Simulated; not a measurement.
**Ta2H: how the settings move a single-point run**

Question: which choices in the input matter for Ta2H?

Program: an electronic-structure code. Level of theory: reference: DFT, PBE, PAW with the program's default frozen-core files, scalar-relativistic. These are calculated values, not measurements.

1 further run of the same task is left out (it didn't finish).

## Step 1: The system as given

It takes space group C222 (No. 21, orthorhombic). Conventional cell: a = 3.441 Å, b = 4.743 Å, c = 4.759 Å, α = 90.00°, β = 90.00°, γ = 90.00°. Ta (site symmetry 2) is surrounded by 2 H at 1.93 Å. H (site symmetry 222) has 4 Ta at 1.93 Å as nearest neighbours.

Structure file:

```
CELL_PARAMETERS angstrom
1.72050 -2.37147 0.00000
1.72050 2.37147 0.00000
0.00000 0.00000 4.75857
ATOMIC_POSITIONS crystal
Ta 0.00000 0.50000 0.26457
Ta 0.50000 0.00000 0.73543
H 0.00000 0.00000 0.00000
```

## Step 2: Reference

input.yaml reads:

```yaml
crystal:
  lattice:
    - [1.7204951073, -2.3714690318, 0.0]
    - [1.7204951073, 2.3714690318, 0.0]
    - [0.0, 0.0, 4.75856939]
  atoms:
    - { symbol: Ta, position: [0.0, 0.5, 0.26456977] }
    - { symbol: Ta, position: [0.5, 0.0, 0.73543023] }
    - { symbol: H, position: [0.0, 0.0, 0.0] }
kpoints:
  mp_grid: { grid: [15, 15, 9] }
  band_path:
    path:
      - [0.0, 0.0, 0.0]
      - [-0.5, 0.5, 0.0]
      - [-0.3815866944, 0.6184133056, 0.0]
      - [0.3815866944, 0.3815866944, 0.0]
      - [0.0, 0.0, 0.0]
      - [0.0, 0.0, 0.5]
      - [0.3815866944, 0.3815866944, 0.5]
      - [-0.3815866944, 0.6184133056, 0.5]
      - [-0.5, 0.5, 0.5]
    npoints: 5
scf:
  occupations: { method: fermi_dirac, width: 0.03 }
hamiltonian:
  xc: pbe
  pseudopotentials: { kind: paw }
output:
  forces: true
  stress: true
  eigenvalues: true
  efg: { contact_densities: true }
```

On the command line:

```
> dft run input.yaml --threads 1 --pin off --max-ram 4096MiB --backend cpu --events-out ev --progress --plain --runs-dir out
```

From the output:

```text
[...]
Basis set: ecut = 420 eV, 761 PW (Γ), exchange–correlation on 40×40×64 points (8 copies of the dense FFT grid, shifted against one another)
[...]
k-points: 320 of 2025 (time reversal used)
[...]
SCF iter   1: F=—  HF=-19880.839766 eV  |F-HF|=—  |Δ(HF+E_count)|=         —  Δρ=3.55e-3  dr2=4.59e-3  ethr=1.77e-3  ⟨swp⟩=6.0  Hψ=25930  notcnv=0
preconditioner: auto → none  [metal: Δε(μ)=0.017 eV  Ē_g=5.869 eV  σ=0.030 eV  W_gap=0.14  n_scr=6 (ndim 8)  ℏωp=19.8 eV  f_vac=0.000  D(μ)=1.74/eV (n_scr^D=18)  sad-step TF]
SCF iter   2: F=—  HF=-19880.839740 eV  |F-HF|=—  |Δ(HF+E_count)|=   2.67e-5  Δρ=2.13e-3  dr2=1.69e-3  ethr=1.70e-5  ⟨swp⟩=1.9  Hψ=9765  notcnv=0  defer=11
[...]
SCF iter   5: F=—  HF=-19880.839601 eV  |F-HF|=—  |Δ(HF+E_count)|=   7.95e-7  Δρ=3.43e-5  dr2=1.79e-6  ethr=8.03e-9  ⟨swp⟩=2.0  Hψ=9336  notcnv=0  defer=11
SCF iter   6: F=-19880.839601 eV  HF=-19880.839601 eV  |F-HF|=2.76e-9  |Δ(HF+E_count)|=   4.46e-7  Δρ=7.50e-6  dr2=1.82e-8  ethr=3.70e-10  ⟨swp⟩=3.8  Hψ=23378  notcnv=0
[...]
SCF converged after 6 iterations
Free energy (F): -19880.839601 eV
[...]
E sigma→0 (E₀):  -19880.837066 eV
[...]
Fermi energy:    17.689551 eV
[...]
  P = ⅓ Tr σ = 2.1695 GPa (21.695 kbar)
[...]
```

Run time: 51 s. Hardware: 1 thread of AMD EPYC (Zen 3), shared host; peak memory 0.55 GiB.

## Step 3: Changing settings: preconditioner resta, chi_scale 0.0

Edit input.yaml of step 2 so:

```diff
@@ -25,2 +25,4 @@
   occupations: { method: fermi_dirac, width: 0.03 }
+  mixing: { preconditioner: resta }
+  initial_density: { chi_scale: 0.0 }
 hamiltonian:
@@ -33 +35,5 @@
   efg: { contact_densities: true }
+  write_density: true
+  write_potential: true
+  elf: true
+  volumetric_format: npy
```

On the command line:

```
> dft run input.yaml --threads 1 --pin off --max-ram 4096MiB --backend cpu --events-out ev --progress --plain --runs-dir out
```

Log, shortened:

```text
Ta: output.efg is read without spin–orbit coupling, which moves field gradients at and beside such atoms by some per cent and up to a factor of two; PAW files take it under magnetization.noncollinear and magnetization.spin_orbit
[...]
Pseudopotentials: kind: paw
Pseudopotential: Ta, paw, valence charge 13, recommended cutoff 420 eV (normal)
Pseudopotential: H, paw, valence charge 1, recommended cutoff 420 eV (normal)
Functional definition: PBE
[...]
Crystal: 3 atoms, lattice volume = 38.831 Å³
Basis set: ecut = 420 eV, 761 PW (Γ), exchange–correlation on 40×40×64 points (8 copies of the dense FFT grid, shifted against one another)
Bands: 18, of which v1, the nominal top of the filled ones, is band 14 counted from 1 (13 counted from 0)
Symmetry: 4 space group operations
Space group: C222 (ITA 21), of the structure as read, at distance tolerance 3.4e-5 Å
k-points: 320 of 2025 (time reversal used)
[...]
SCF iter   1: F=—  HF=-19881.324800 eV  |F-HF|=—  |Δ(HF+E_count)|=         —  Δρ=6.25e-2  dr2=1.38e0  ethr=3.10e-3  ⟨swp⟩=5.9  Hψ=24472  notcnv=0
[...]
SCF iter   7: F=-19880.839601 eV  HF=-19880.839601 eV  |F-HF|=2.40e-9  |Δ(HF+E_count)|=   1.78e-7  Δρ=1.24e-5  dr2=2.00e-8  ethr=3.70e-10  ⟨swp⟩=10.7  Hψ=41748  notcnv=0
[...]
NSCF: frozen V_eff on 41 k-points
SCF converged after 7 iterations
Free energy (F): -19880.839601 eV
[...]
E sigma→0 (E₀):  -19880.837066 eV
Entropy (-TS):   -0.005070 eV (-1.690 meV/atom)
Fermi energy:    17.689550 eV
[...]
--- Forces (eV/Å), atoms counted from 1 ---
  atom   1  Ta     0.00000000     0.00000000    -0.02274570
  atom   2  Ta     0.00000000     0.00000000     0.02274570
  atom   3  H      0.00000000     0.00000000     0.00000000
[...]
--- Stress (GPa, compression-positive) ---
        1.038387       0.000000       0.000000
        0.000000       2.481966       0.000000
        0.000000       0.000000       2.988892
  P = ⅓ Tr σ = 2.1697 GPa (21.697 kbar)
--- PAW observables at the nuclei: V_zz in 10²¹ V/m², potentials from the cell's mean, atoms counted from 1 ---
  atom   1  Ta V_zz =    -9.524992   η = 0.6817   by run symmetry: allowed
            electrostatic potential = -14499.945148 V   contact ρ = 8154515.371694 e/Å³
  atom   2  Ta V_zz =    -9.524992   η = 0.6817   by run symmetry: allowed
            electrostatic potential = -14499.945148 V   contact ρ = 8154515.371694 e/Å³
  atom   3  H  V_zz =    -0.460241   η = 0.3354   by run symmetry: allowed
            electrostatic potential = -56.521952 V   contact ρ = 3.064900 e/Å³
--- Band table (eV; the first three rows and the last of 320) ---
  k-point 0: bands = ["-49.6752", "-49.5811", "-16.7296", "-16.0538", "-15.7605", "-15.7441", "-15.7279", "-15.6945", "7.9997", "13.2801", "14.5852", "17.0799", "17.9246", "17.9753", "18.5531", "20.7056", "21.2901", "21.4224"]
[...]
```

Wall time 57 s (1 thread of AMD EPYC (Zen 3), shared host); peak memory 0.54 GiB.

With the changed mixing and start the energy agrees within 0.5 meV/atom.

## Step 4: Comparison

| run | ending | energy change | pressure (GPa) | gap (eV) | force (eV/Å) | cycles | time |
| --- | --- | --- | --- | --- | --- | --- | --- |
| reference | converged | 0 | 2.2 | 0.00 | 0.02 | 6 | 51 s |
| 1: preconditioner resta, chi_scale 0.0 | converged | 0.0 meV/atom | 2.2 | 0.00 | 0.02 | 7 | 57 s |

Times don't compare one to one where runs were asked for different outputs or read a saved state (see the inputs); cycles may leave out searches for a lower state.

Residual by cycle in the longest SCF loop of each run; runs are numbered as in the table. The quantity is the density residual dr2, in eV.

```
cycle  reference    run 1
    1    0.00459     1.38
    2    0.00169   0.0843
    3     3.4e-5  0.00482
    4     2.2e-6  0.00163
    5     1.8e-6   6.3e-5
    6     1.8e-8   1.2e-6
    7          -   2.0e-8
```

With the changed mixing and start the energy agrees within 0.5 meV/atom.
